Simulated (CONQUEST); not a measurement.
AlGaP2 under changes of volume

One of the cells (20.379 Å³/atom); the others are scaled copies at fixed shape and fractional positions:

```xyz
4
Lattice="3.8655 0.0000 0.0000 0.0000 3.8655 0.0000 0.0000 0.0000 5.4556" Properties=species:S:1:pos:R:3 pbc="T T T"
Ga    0.0000    0.0000    0.0000
P     0.0000    1.9327    1.3660
P     1.9327    0.0000    4.0896
Al    1.9327    1.9327    2.7278
```

The cell comes from a database or a generator and needn't be the stable form of this composition.

| Quantity | Value |
| --- | --- |
| Program | CONQUEST 1.3 |
| Functional | PBEsol |
| Potentials or basis | PseudoDojo NC PBEsol, DZP, grid of 40 × 40 × 60 points |
| k mesh | 7 × 7 × 5 |
| Occupations | fermi-dirac, width 0.05 eV |
| Spin | no spin polarisation |

```csv
volume (Å³/atom),energy over the lowest point (meV/atom),pressure (GPa),gap on the mesh (eV),largest force (eV/Å)
19.157,26.98,6.9,1.34,0.082
19.564,12.44,4.6,1.38,0.079
19.972,3.69,2.4,1.42,0.071
20.379,0.00,0.6,1.45,0.063
20.787,0.66,-1.0,1.48,0.055
21.195,5.17,-2.5,1.51,0.047
21.602,?,?,?,?
```

Question: What does the run at 21.602 Å³/atom give?

Answer: Energy over the lowest point 13.60 meV/atom; pressure -4.0 GPa; gap on the mesh 1.54 eV; largest force 0.039 eV/Å.

Worked out: A Birch-Murnaghan fit of order 3 (a polynomial in V^(-2/3)) to the other rows has its minimum at 20.51 Å³/atom with B0 = V·E''(V) = 83 GPa and B' = 6.1 at fixed shape and positions, which overstates the stiffness. It gives 12.94 meV/atom at 21.602 Å³/atom, against the run's 13.60, and -dE/dV = -3.6 GPa, against -4.0. A straight line through the other rows of the gap, of slope 1.67 eV per unit of ln V, extrapolates to 1.55 eV, against the run's 1.54.

Energies are extrapolated to zero smearing.

Caveats: an odd mesh through Γ misses points on the zone boundary, where band edges often lie; the basis of atomic orbitals isn't converged, which shifts pressures, moduli and gaps. Spin-orbit coupling on Ga is left out.

Time and hardware: 7 timed runs behind this (PBEsol equation of state) took 41 to 45 s of wall time each (median 42 s), on one thread of Intel Xeon 6975P-C (Granite Rapids). Launch command: `OMP_NUM_THREADS=1 Conquest`. The hosts were shared with other jobs, which can slow a run.
